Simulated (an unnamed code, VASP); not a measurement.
**BaO2: VASP beside the unnamed code**

```
Ba O
1.0
    -1.87014    1.87014    3.50136
     1.87014   -1.87014    3.50136
     1.87014    1.87014   -3.50136
Ba O
1 2
Cartesian
  0.0000 0.0000 0.0000
  0.0000 0.0000 2.7360
  0.0000 0.0000 4.2668
```

Alike in both runs: task single point; functional PBE; k mesh 12 × 12 × 12; occupations gaussian, width 0.05 eV; no spin polarisation.

|  | VASP | unnamed code |
| --- | --- | --- |
| version | VASP 6.6.1 | unnamed code |
| potentials or method | VASP PAW PBE potentials, release 64 (Ba_sv, O) | scalar-relativistic, plane waves, PAW |
| plane-wave cutoff (eV) | 520 | 420 |
| valence electrons in the cell | 22 | 22 |

The unnamed code gave:

```
gap on the k mesh at the Fermi level (eV)       : 2.58
least direct gap on the mesh (eV)               : 2.58
pressure (GPa)                                  : 2.5
largest component of the traceless stress (GPa) : 5.09
rms of the force components (eV/Å)              : 0.363
```

Problem. Which values does VASP return?

Solution. gap on the k mesh at the Fermi level (eV): 2.47; least direct gap on the mesh (eV): 2.47; pressure (GPa): 4.6; largest component of the traceless stress (GPa): 5.14; rms of the force components (eV/Å): 0.271.

Atom by atom the forces differ by 0.093 eV/Å (rms over components).

Caveats: spin-orbit coupling is left out, which moves the levels of the heavy elements. PBE gaps usually lie below the measured ones, often by a third to a half. A k mesh can miss the band edges.
